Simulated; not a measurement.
# HfS2 (P-3m1): settings compared, part 2 of 3

## Step 4: Single point, PBE

input.yaml reads:

```yaml
crystal:
  lattice:
    - [3.63966418, 0.0, 0.0]
    - [-1.81983209, 3.1520416411, 0.0]
    - [0.0, 0.0, 6.05556247]
  atoms:
    - { symbol: Hf, position: [0.0, 0.0, 0.0] }
    - { symbol: S, position: [0.3333333333, 0.6666666667, 0.23604795] }
    - { symbol: S, position: [0.6666666667, 0.3333333333, 0.76395205] }
hamiltonian:
  xc: pbe
  pseudopotentials: { kind: paw }
kpoints:
  mp_grid: { grid: [8, 8, 5] }
scf:
  occupations: { method: gaussian, width: 0.015 }
output:
  forces: true
  stress: true
  eigenvalues: true
  write_density: true
  write_potential: true
  elf: true
  volumetric_format: npy
```

Potentials or basis: built-in PAW.

Run with:

```console
dft run input.yaml --threads 2 --pin off --max-ram 5632MiB --backend cpu --events-out ev --progress --plain --runs-dir out
```

The log of the run:

```text
Warning: RAYON_NUM_THREADS=2 ignored (pool sized by the plan → 2); use --threads N
Engine: dft, x86_64-unknown-linux-gnu
Pseudopotentials: kind: paw
Pseudopotential: Hf, paw, valence charge 26, recommended cutoff 420 eV (normal), Hf.paw
Pseudopotential: S, paw, valence charge 6, recommended cutoff 420 eV (normal), S.paw
Functional definition: PBE
  parameter kappa = 0.804
  parameter beta = 0.06672455060314922
  exchange = pbe_x(kappa = kappa, mu = beta*pi^2/3)
  correlation = pbe_c(beta = beta)
Crystal: 3 atoms, lattice volume = 69.472 Å³
Basis set: ecut = 420 eV, 1317 PW (Γ), exchange–correlation on 50×50×90 points (8 copies of the dense FFT grid, shifted against one another)
[... 40 lines left out ...]
  E_smearing   = -0.000000  (= −TS)
  E_closure    = 0.000000  (closes the sum)
  Σ components = -17530.187041   (vs F -17530.187041, Δ=0.00e0)
--- Forces (eV/Å), atoms counted from 1 ---
  atom   1  Hf     0.00000000     0.00000000     0.00000000
  atom   2  S     -0.00000000    -0.00000000     0.21612636
  atom   3  S      0.00000000     0.00000000    -0.21612636
  max |Σ_I F_I| component: 2.78e-17 eV/Å
--- Stress (GPa, compression-positive) ---
        1.580144       0.000000       0.000000
        0.000000       1.580144       0.000000
        0.000000       0.000000       2.419717
  P = ⅓ Tr σ = 1.8600 GPa (18.600 kbar)
--- Band table (eV; the first three rows and the last of 40) ---
  k-point 0: bands = ["-53.5234", "-22.2125", "-22.0987", "-22.0987", "-4.5860", "-3.6509", "-3.4814", "-3.4621", "-3.4621", "-3.4545", "-3.4545", "-3.4400", "-2.7397", "3.8715", "5.6558", "5.6558", "8.3617", "8.3850", "8.3850", "10.4402", "10.4402", "11.1242", "13.9357"]
  k-point 1: bands = ["-53.5234", "-22.2126", "-22.0987", "-22.0987", "-4.5372", "-3.6652", "-3.4814", "-3.4621", "-3.4621", "-3.4545", "-3.4545", "-3.4400", "-2.8162", "4.1195", "5.6646", "5.6646", "7.8465", "8.3541", "8.3541", "10.4299", "10.4299", "11.2552", "14.0991"]
  k-point 2: bands = ["-53.5234", "-22.2127", "-22.0987", "-22.0987", "-4.4454", "-3.6991", "-3.4814", "-3.4622", "-3.4622", "-3.4545", "-3.4545", "-3.4400", "-2.9394", "4.6450", "5.6790", "5.6790", "6.9994", "8.3047", "8.3047", "10.4132", "10.4132", "11.3659", "14.2774"]
  k-point 39: bands = ["-53.5165", "-22.2540", "-22.2020", "-22.1711", "-3.5758", "-3.5422", "-3.4704", "-3.4656", "-3.4641", "-3.4601", "-3.4454", "-3.0514", "-2.8452", "4.2768", "4.8782", "5.3373", "6.2535", "6.5710", "6.9023", "10.9259", "11.9226", "12.1505", "14.1359"]
```

rho_z.tsv:

```text
# z_ang	rho[e/angstrom^3]
# format = dft-planar-average/11
# lattice	3.639664180	0.000000000	0.000000000
# lattice	-1.819832090	3.152041641	0.000000000
# lattice	0.000000000	0.000000000	6.055562470
# sites	3
# site	72	0.000000000	0.000000000	0.000000000
# site	16	0.000000000	2.101361094	1.429403107
# site	16	1.819832090	1.050680547	4.626159363
0.000000	2.395847e0
0.134568	2.234341e0
0.269136	1.820653e0
0.403704	1.320272e0
0.538272	8.924031e-1
0.672840	6.146166e-1
[... 37 lines left out ...]
5.786426	1.820653e0
5.920994	2.234341e0
```

v_z.tsv:

```text
# z_ang	v_es[eV]	v_tot[eV]
# format = dft-planar-average/11
# xc	pbe
# density_cutoff_ev	1680
# datasets	Hf=:simpson_from_first_knot:soft	S=:simpson_from_first_knot:soft
# lattice	3.639664180	0.000000000	0.000000000
# lattice	-1.819832090	3.152041641	0.000000000
# lattice	0.000000000	0.000000000	6.055562470
# sites	3
# site	72	0.000000000	0.000000000	0.000000000
# site	16	0.000000000	2.101361094	1.429403107
# site	16	1.819832090	1.050680547	4.626159363
0.000000	-1.438485e0	-1.445312e1
0.134568	-1.295484e0	-1.419344e1
0.269136	-8.512025e-1	-1.343911e1
0.403704	-8.981882e-2	-1.228820e1
0.538272	9.021822e-1	-1.094622e1
0.672840	1.771967e0	-9.805036e0
[... 37 lines left out ...]
5.786426	-8.512025e-1	-1.343911e1
5.920994	-1.295484e0	-1.419344e1
```

Wall time 2.2 s (2 threads of Intel Xeon at 2.70GHz, shared host); peak memory 0.4 GiB.

What came out:

```
Free energy            : -17530.1870 eV
Pressure               : 1.9 GPa
Largest force          : 0.216 eV/Å
Band gap on the k mesh : 1.20 eV, indirect (least direct gap 1.92 eV)
```

Forces on the atoms (eV/Å):
```
Hf   0.000  0.000  0.000
S    0.000  0.000  0.216
S    0.000  0.000 -0.216
```

Levels at points of the mesh, in eV from the valence-band top:
```tsv
k point	band 15	band 16	band 17	band 18	band 19	band 20	band 21	band 22	band 23
(0.00, 0.00, 0.00)	-2.76	-2.76	-0.06	-0.03	-0.03	2.02	2.02	2.70	5.52
(0.00, -0.50, 0.00)	-2.85	-2.45	-2.39	-1.74	-1.24	1.33	4.06	4.07	6.37
```

Caveat: odd divisions of the mesh miss points on the zone boundary, where band edges often lie, so the gap on the mesh can be too wide; spin-orbit coupling is left out, which moves the levels of the heavy elements; this functional lacks dispersion, which binds the layers, so the pressure and a relaxed spacing across them are unreliable.

## Step 5: Relaxation of cell and atoms, PBEsol+D3(BJ)

Edit input.yaml of step 4 so:

```diff
@@ -10,4 +10,5 @@
 hamiltonian:
-  xc: pbe
+  xc: pbesol
   pseudopotentials: { kind: paw }
+  dispersion: d3bj
 kpoints:
@@ -15,3 +16,3 @@
 scf:
-  occupations: { method: gaussian, width: 0.015 }
+  occupations: { method: fermi_dirac, width: 0.05 }
 output:
@@ -20,5 +21,5 @@
   eigenvalues: true
-  write_density: true
-  write_potential: true
-  elf: true
-  volumetric_format: npy
+relax:
+  f_tol: 0.01
+  max_steps: 40
+  cell: { stress_tol: 0.05 }
```

Potentials or basis: built-in PAW.

Run with:

```console
dft run input.yaml --threads 2 --pin off --max-ram 5632MiB --backend cpu --events-out ev --progress --plain --runs-dir out
```

The log of the run:

```text
Warning: RAYON_NUM_THREADS=2 ignored (pool sized by the plan → 2); use --threads N
[... 4 set-up lines as earlier in the session ...]
Functional definition: PBEsol
  exchange = pbesol_x
  correlation = pbesol_c
Crystal: 3 atoms, lattice volume = 69.472 Å³
Basis set: ecut = 420 eV, 1317 PW (Γ), exchange–correlation on 50×50×90 points (8 copies of the dense FFT grid, shifted against one another)
Bands: 23, of which v1, the nominal top of the filled ones, is band 19 counted from 1 (18 counted from 0)
[... 2 set-up lines as earlier in the session ...]
k-points: 40 of 320
[... 3 set-up lines as earlier in the session ...]
PAW frozen core: Hf, regenerated for the run's functional, and the local potential with it (the file was generated under x = pbe(κ = 0.804, μ = 0.2195149727645171), c = pbe(β = 0.06672455060314922))
PAW frozen core: S, regenerated for the run's functional, and the local potential with it (the file was generated under x = pbe(κ = 0.804, μ = 0.2195149727645171), c = pbe(β = 0.06672455060314922))
[... 4 set-up lines as earlier in the session ...]
Functional: x = pbesol(κ = 0.804, μ = 0.12345679012345678), c = pbesol(β = 0.046)
SCF iter   1: F=—  HF=-17373.445568 eV  |F-HF|=—  |Δ(HF+E_count)|=         —  Δρ=5.39e-3  dr2=4.18e-2  ethr=1.77e-3  ⟨swp⟩=5.6  Hψ=3871  notcnv=0
preconditioner: auto → Resta (q_TF=auto, 2.467 Å⁻¹)  ε∞=5.4  [insulator: Δε(μ)=1.015 eV  Ē_g=11.631 eV  σ=0.050 eV  W_gap=1.00  n_scr=22 (ndim 8)  ℏωp=24.4 eV  f_vac=0.109  D(μ)=0.00/eV (n_scr^D=0)  ε∞_Penn≈5.4]
SCF iter   2: F=—  HF=-17373.436980 eV  |F-HF|=—  |Δ(HF+E_count)|=   8.59e-3  Δρ=1.63e-3  dr2=2.13e-3  ethr=1.10e-4  ⟨swp⟩=2.0  Hψ=1543  notcnv=0
SCF iter   3: F=—  HF=-17373.436910 eV  |F-HF|=—  |Δ(HF+E_count)|=   7.06e-5  Δρ=6.80e-4  dr2=3.01e-4  ethr=5.60e-6  ⟨swp⟩=2.0  Hψ=1471  notcnv=0
SCF iter   4: F=—  HF=-17373.436956 eV  |F-HF|=—  |Δ(HF+E_count)|=   4.65e-5  Δρ=3.60e-4  dr2=1.16e-4  ethr=7.93e-7  ⟨swp⟩=2.1  Hψ=1551  notcnv=0
SCF iter   5: F=—  HF=-17373.437007 eV  |F-HF|=—  |Δ(HF+E_count)|=   5.08e-5  Δρ=8.86e-5  dr2=8.97e-6  ethr=3.05e-7  ⟨swp⟩=2.9  Hψ=1515  notcnv=0
SCF iter   6: F=—  HF=-17373.437007 eV  |F-HF|=—  |Δ(HF+E_count)|=   3.99e-7  Δρ=2.70e-5  dr2=7.32e-7  ethr=2.36e-8  ⟨swp⟩=2.0  Hψ=1680  notcnv=0
SCF iter   7: F=-17373.437008 eV  HF=-17373.437008 eV  |F-HF|=6.93e-8  |Δ(HF+E_count)|=   9.34e-7  Δρ=5.64e-6  dr2=4.10e-8  ethr=2.63e-10  ⟨swp⟩=6.2  Hψ=4391  notcnv=0
SCF 1 converged in 7 iterations: F = -17373.437008 eV  dr2 = 4.10e-8
relax step   1: F+E_penalty+E_count = -17373.43700758 eV  Δ(F+E_penalty+E_count) = +0.000e0 eV  max|allowed force component| = 4.710e-4 eV/Å  Δτ_max = 0.0000 Å  P = -3.562 GPa  Ω = 69.472 Å³  (7 SCF iters, dr2 threshold 1.00e-7 eV, accepted)
Crystal: 3 atoms, lattice volume = 60.086 Å³
Basis set: ecut = 420 eV, 1141 PW (Γ), exchange–correlation on 50×50×90 points (8 copies of the dense FFT grid, shifted against one another)
[... 77 lines left out ...]
SCF iter   1: F=—  HF=-17373.543084 eV  |F-HF|=—  |Δ(HF+E_count)|=         —  Δρ=9.78e-5  dr2=6.67e-7  ethr=2.71e-7  ⟨swp⟩=3.0  Hψ=6256  notcnv=0
preconditioner: auto → Resta (q_TF=auto, 2.523 Å⁻¹)  ε∞=5.9  [insulator: Δε(μ)=0.491 eV  Ē_g=11.760 eV  σ=0.050 eV  W_gap=0.98  n_scr=22 (ndim 8)  ℏωp=26.1 eV  f_vac=0.019  D(μ)=0.01/eV (n_scr^D=0)  ε∞_Penn≈5.9]
SCF iter   2: F=—  HF=-17373.543056 eV  |F-HF|=—  |Δ(HF+E_count)|=   2.78e-5  Δρ=7.71e-5  dr2=2.04e-6  ethr=1.75e-9  ⟨swp⟩=3.2  Hψ=2049  notcnv=0
SCF iter   3: F=—  HF=-17373.543056 eV  |F-HF|=—  |Δ(HF+E_count)|=   3.62e-7  Δρ=3.85e-5  dr2=2.74e-7  ethr=1.75e-9  ⟨swp⟩=2.0  Hψ=1676  notcnv=0
SCF iter   4: F=—  HF=-17373.543056 eV  |F-HF|=—  |Δ(HF+E_count)|=   6.01e-8  Δρ=1.02e-5  dr2=2.27e-8  ethr=7.21e-10  ⟨swp⟩=2.5  Hψ=1647  notcnv=0
SCF iter   5: F=—  HF=-17373.543056 eV  |F-HF|=—  |Δ(HF+E_count)|=   5.69e-9  Δρ=1.71e-6  dr2=4.43e-10  ethr=5.96e-11  ⟨swp⟩=2.0  Hψ=1624  notcnv=0
SCF iter   6: F=-17373.543056 eV  HF=-17373.543056 eV  |F-HF|=2.18e-11  |Δ(HF+E_count)|=  7.39e-10  Δρ=3.73e-7  dr2=2.86e-11  ethr=1.00e-12  ⟨swp⟩=4.3  Hψ=5058  notcnv=0
SCF 8 converged in 6 iterations: F = -17373.543056 eV  dr2 = 2.86e-11
relax step   8: F+E_penalty+E_count = -17373.54305614 eV  Δ(F+E_penalty+E_count) = +1.026e-3 eV  max|allowed force component| = 7.968e-5 eV/Å  Δτ_max = 0.0000 Å  P = -0.001 GPa  Ω = 60.813 Å³  stress off target by 1.72e-3 GPa  SCF on the basis re-selected at this cell (its energy is not comparable with the rows above)  (6 SCF iters)
basis re-selected at this cell: Δ(F+E_penalty+E_count) = +1.026e-3 eV, ΔP = -0.004 GPa vs the last step (what re-selecting the basis moved, of the pressure what is left beyond the Pulay correction that the steps carried, after the strain that the cell walked since its last selection, with what the two solves' SCF thresholds leave and, on support functions, any second-order correction that the steps lacked; it is no measure of the basis error at this ecutwfc). The dense FFT grid was sized anew with the basis: this SCF ran on 24×24×40 points, the steps before it on 25×25×45, so part of this shift can come from that change (see relax.cell in the input reference). This SCF's stress stands 1.72e-3 GPa from its target on what of the cell is left free (relax.cell.stress_tol is 5.00e-2 GPa) and its largest allowed force component is 7.97e-5 eV/Å (relax.f_tol is 1.00e-2 eV/Å): within both
SCF converged after 6 iterations
Free energy (F): -17373.543056 eV
Harris-Foulkes:  -17373.543056 eV  (|F-HF|=2.18e-11)
Internal energy: -17373.542961 eV  (E = F + TS)
E sigma→0 (E₀):  -17373.543008 eV
Entropy (-TS):   -0.000095 eV (-0.032 meV/atom)
Fermi energy:    11.027033 eV
--- Per-component energies (eV) ---
  E_band       = -152.499387
  E_kinetic    = 637.153153
  E_local      = -7732.432855  (includes V_loc(G=0)·N_el)
  E_nonlocal   = -1180.549171
  E_hartree    = 3577.091859
  E_xc         = -490.671463
  E_vxc        = -441.665442  (∫ρ·V_xc dr)
  E_paw        = -7975.267693  (= ΣΔE_a)
  E_vpaw       = 1410.810921  (= ΣTr[D̂ρ^β])
  E_aug_tail   = 0.000002  (compensation charges beyond the density's cutoff)
  E_ewald      = -4209.231325
  E_disp       = -1.010458  (pairwise vdW)
  E_core_change = 1.374990  (= ΣΔE_core)
  E_smearing   = -0.000095  (= −TS)
  E_closure    = -0.000000  (closes the sum)
  Σ components = -17373.543056   (vs F -17373.543056, Δ=0.00e0)
--- Forces (eV/Å), atoms counted from 1 ---
  atom   1  Hf     0.00000000     0.00000000     0.00000000
  atom   2  S     -0.00000000     0.00000000     0.00007968
  atom   3  S      0.00000000    -0.00000000    -0.00007968
  max |Σ_I F_I| component: 9.25e-18 eV/Å
--- Stress (GPa, compression-positive) ---
       -0.001719       0.000000       0.000000
        0.000000      -0.001719      -0.000000
        0.000000      -0.000000       0.000441
  P = ⅓ Tr σ = -0.0010 GPa (-0.010 kbar)
--- Band table (eV; the first three rows and the last of 40) ---
  k-point 0: bands = ["-51.3215", "-20.0511", "-19.9174", "-19.9174", "-3.0056", "-1.5165", "-1.2825", "-1.2654", "-1.2654", "-1.2505", "-1.2505", "-1.2409", "-0.6615", "5.1200", "7.6532", "7.6532", "10.5359", "10.5359", "10.8275", "12.4404", "12.4404", "12.9142", "15.6992"]
  k-point 1: bands = ["-51.3215", "-20.0514", "-19.9174", "-19.9174", "-2.8875", "-1.5769", "-1.2825", "-1.2655", "-1.2655", "-1.2505", "-1.2505", "-1.2409", "-0.8351", "5.5503", "7.6810", "7.6810", "9.9831", "10.4383", "10.4383", "12.4109", "12.4109", "13.1532", "15.9471"]
  k-point 2: bands = ["-51.3215", "-20.0518", "-19.9174", "-19.9174", "-2.6097", "-1.8000", "-1.2827", "-1.2655", "-1.2655", "-1.2504", "-1.2504", "-1.2409", "-1.0588", "6.5481", "7.7285", "7.7285", "8.5831", "10.2864", "10.2864", "12.3620", "12.3620", "13.2914", "16.4038"]
  k-point 39: bands = ["-51.3112", "-20.1237", "-20.0547", "-19.9944", "-1.4890", "-1.4608", "-1.2733", "-1.2669", "-1.2624", "-1.2577", "-1.2461", "-1.0627", "-0.8248", "5.9641", "6.4658", "7.1573", "7.9092", "8.4982", "8.8512", "12.8284", "14.0041", "14.0956", "16.3640"]
--- Relaxed structure (7 steps of the walk, 6 accepted, 1 SCFs on fresh bases) ---
  F+E_penalty+E_count = -17373.54305614 eV   max|allowed force component| = 7.968e-5 eV/Å   (the final SCF, on the basis selected at the relaxed cell)
  cell:  # Å, volume = 60.8129 Å³
    - [3.5490017838359074, 5.456521389814296e-33, -2.808416753394472e-17]
    - [-1.7745008919179537, 3.0735257028781846, 1.4042083766972367e-17]
    - [-4.672558305101722e-17, -2.2695985474845942e-33, 5.575103849667526]
  atoms:
    - { symbol: Hf, position: [5.0249751340342305e-34, 9.496648979118391e-35, -2.120287426013718e-35] }
    - { symbol: S, position: [0.3333333333333333, 0.6666666666666666, 0.2618171402894243] }
    - { symbol: S, position: [0.6666666666666666, 0.3333333333333333, 0.7381828597105757] }
```

It took 23 s on 2 threads of Intel Xeon at 2.70GHz, shared host; peak memory 0.42 GiB.

Results:

```yaml
Free_energy: -17373.5431 eV
Relaxed_volume: 20.27 Å³/atom
Relaxed_cell: a = 3.549 Å, b = 3.549 Å, c = 5.575 Å, α = 90.00°, β = 90.00°, γ = 120.00°
Space_group_after_relaxing_to_0.05_Å: P-3m1 (No. 164)
Energy_gained_by_relaxing: 35.3 meV/atom
Ionic_steps: 7
Pressure_after_relaxing: 0.0 GPa
Band_gap_on_the_k_mesh: 0.49 eV, indirect (least direct gap 1.59 eV)
```

The path:
| step | energy change (eV) | largest force (eV/Å) | volume (Å³) |
| --- | --- | --- | --- |
| 1 | 0.0000 | 0.0005 | 69.47 |
| 2 | -0.0589 | 0.2781 | 60.09 |
| 3 | -0.1048 | 0.0897 | 61.22 |
| 4 | -0.1067 | 0.0159 | 60.44 |
| 5 | -0.1070 | 0.0049 | 60.70 |
| 6 | -0.1071 | 0.0004 | 60.81 |
| 7 | -0.1060 | 0.0001 | 60.81 |

Final structure:
```
CELL_PARAMETERS angstrom
3.54900 0.00000 0.00000
-1.77450 3.07353 0.00000
0.00000 0.00000 5.57510
ATOMIC_POSITIONS crystal
Hf 0.00000 0.00000 0.00000
S 0.33333 0.66667 0.26182
S 0.66667 0.33333 0.73818
```

Levels at points of the mesh, in eV from the valence-band top:
| k point | band 17 | band 18 | band 19 | band 20 | band 21 | band 22 |
| --- | --- | --- | --- | --- | --- | --- |
| (0.00, 0.00, 0.00) | -0.29 | -0.29 | 0.00 | 1.61 | 1.61 | 2.09 |
| (0.00, -0.50, 0.00) | -2.85 | -2.67 | -1.77 | 0.62 | 3.92 | 4.04 |

Caveat: odd divisions of the mesh miss points on the zone boundary, where band edges often lie, so the gap on the mesh can be too wide; the plane-wave basis is chosen anew once the cell has moved, so the energies of steps on either side of that aren't comparable; spin-orbit coupling is left out, which moves the levels of the heavy elements; the PAW data sets come from PBE, with cores solved anew for the run's functional, which leaves a small shift of forces and pressure.

(Continued in part 3 of 3.)
